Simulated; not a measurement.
From band curvature to drive current

Plane-wave DFT, PBEsol, scalar-relativistic PAW potentials, cutoff 420 eV, no spin-orbit coupling; no spin polarisation. Relaxed crystals whose conduction band edge is a single valley at Γ; masses by central differences along the Cartesian axes of the standard setting. A star marks a structure that wasn't matched here to a measured phase, so it may never have been made and needn't be stable; unstarred phases aren't always the most stable ones.

| crystal | gap (eV) | gap kind | m_x | m_y | m_z (mₑ) |
| --- | --- | --- | --- | --- | --- |
| PbZrO₃ (Pnma)* | 2.61 | direct | 0.526 | 0.261 | 0.459 |
| Na₂Te (Fm-3m) | 2.02 | direct | 0.208 | 0.208 | 0.208 |
| GaN (P6_3mc) | 1.88 | direct | 0.173 | 0.173 | 0.156 |
| ZnSe (F-43m) | 1.24 | direct | 0.0923 | 0.0923 | 0.0923 |

Task: Take a film 5 nm thick, normal along z, current along x, at 300 K. Work out the injection velocity, the density-of-states capacitance and the confinement shift.

Result: For a non-degenerate gas v_T = √(2k_BT/πm_x) = 5.38×10⁶ cm/s ÷ √(m_x/mₑ); one valley with both spins has C_Q = e²√(m_x m_y)/πħ² = 66.9 μF/cm² × √(m_x m_y)/mₑ; hard walls lift the first subband by ħ²π²/(2m_z t²) = 376 meV nm² ÷ (t² m_z/mₑ).
```csv
crystal,v_T (10⁷ cm/s),C_Q (μF/cm²),shift (meV)
PbZrO₃ (Pnma)*,0.74,24.8,33
Na₂Te (Fm-3m),1.18,13.9,72
GaN (P6_3mc),1.29,11.6,96
ZnSe (F-43m),1.77,6.2,163
```

Task: With a gate oxide of 1 nm equivalent thickness (3.45 μF/cm²), which gives the most current per gate overdrive in the ballistic limit?

Result: The gate capacitance is the series value C_G = 1/(1/C_ox + 1/C_Q), and the current goes as C_G v_T: ZnSe (F-43m) 1.00, GaN (P6_3mc) 0.88, Na₂Te (Fm-3m) 0.83, PbZrO₃ (Pnma)* 0.57 (relative). For an isotropic mass C_G v_T peaks where C_Q = C_ox, at about 0.05 mₑ. The lightest mass wins here, since its C_Q of 6.2 μF/cm² costs less than its speed gains. C_Q is the degenerate value and v_T the non-degenerate one; at high drain bias only forward-going states fill, which halves C_Q, while degeneracy raises the velocity, so values within about 10 % of each other aren't ranked. Scattering and the charge centroid are left out, and so are side valleys, which confinement lifts less and can make the lowest. Compounds of alkali metals are ruled out in practice, since their ions drift in the gate field. Semilocal functionals give gaps too small and so, as a rule, masses too light.

Spin-orbit coupling, left out, matters for the members with heavy elements.

Cost: about 27 core-minutes for the runs cited, on AMD EPYC (Zen 3), Arm Neoverse V1, Arm Neoverse N1 and other processors (shared hosts).